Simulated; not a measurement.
# SrAlGeH under strains and displacements

The calculation used an electronic-structure code, DFT PBE, scalar-relativistic, plane waves, PAW.

Cutoff 420 eV; k points 9×9×8 on the computed 4-atom cell (Γ-centred); Gaussian smearing, width 0.05 eV; no spin polarisation.

Reference cell:

```
Sr Al Ge H
1.0
     4.26579    0.00000    0.00000
    -2.13290    3.69428    0.00000
     0.00000    0.00000    4.96727
Sr Al Ge H
1 1 1 1
Direct
  0.33333 0.66667 0.00460
  0.00000 0.00000 0.45805
  0.66667 0.33333 0.56130
  0.00000 0.00000 0.10525
```

Each variant moves atoms of this cell by the vectors given, if any (Å), and then applies a symmetric strain (tensor components, Cartesian axes). The reference cell isn't relaxed at this level. Energies are per atom at zero smearing, counted from the lowest variant. Pressure is positive in compression.

1. strain (xx yy zz yz xz xy, %) -2.08 -3.52 -3.64 -0.80 0.27 0.42; moves: Sr1 (-0.075, 0.048, 0.009); Al2 (-0.020, 0.066, -0.050); Ge3 (-0.223, -0.244, 0.078); H4 (0.318, 0.131, -0.037)
2. strain (xx yy zz yz xz xy, %) 4.21 4.21 5.71 0.00 0.00 0.00; moves: Sr1 (0.000, 0.000, -0.026); Al2 (0.000, 0.000, -0.081); Ge3 (0.000, 0.000, 0.026); H4 (0.000, 0.000, 0.080)
3. strain (xx yy zz yz xz xy, %) 4.29 3.67 2.48 0.47 0.28 0.28; moves: Sr1 (0.012, 0.070, 0.054); Al2 (-0.101, -0.108, -0.073); Ge3 (-0.110, 0.041, 0.038); H4 (0.199, -0.003, -0.019)

```json
{"result": "A", "ΔE (meV/atom)": "213.0", "P (GPa)": "9.74", "largest force (eV/Å)": "4.44", "gap on mesh (eV)": "0.25"}
{"result": "B", "ΔE (meV/atom)": "0.0", "P (GPa)": "-4.69", "largest force (eV/Å)": "0.72", "gap on mesh (eV)": "0.67"}
{"result": "C", "ΔE (meV/atom)": "26.3", "P (GPa)": "-3.76", "largest force (eV/Å)": "1.17", "gap on mesh (eV)": "0.27"}
```

Which variant gave which result?

A is 1, B is 2, C is 3. The pressure falls as the cell grows: from the smallest volume to the largest the variants are 1, 3, 2.

An odd mesh misses points on the zone edge, so a gap read on it can be too wide.

Cost: 3 timed runs behind this (PBE single point; inputs of 4 atoms) needed 31 to 98 s of wall time each, on one thread (processor not recorded). Launch command: `dft run input.yaml --threads 1 --pin off --max-ram 1331MiB --backend cpu --events-out ev --progress --plain --runs-dir out`. The program was a development build.
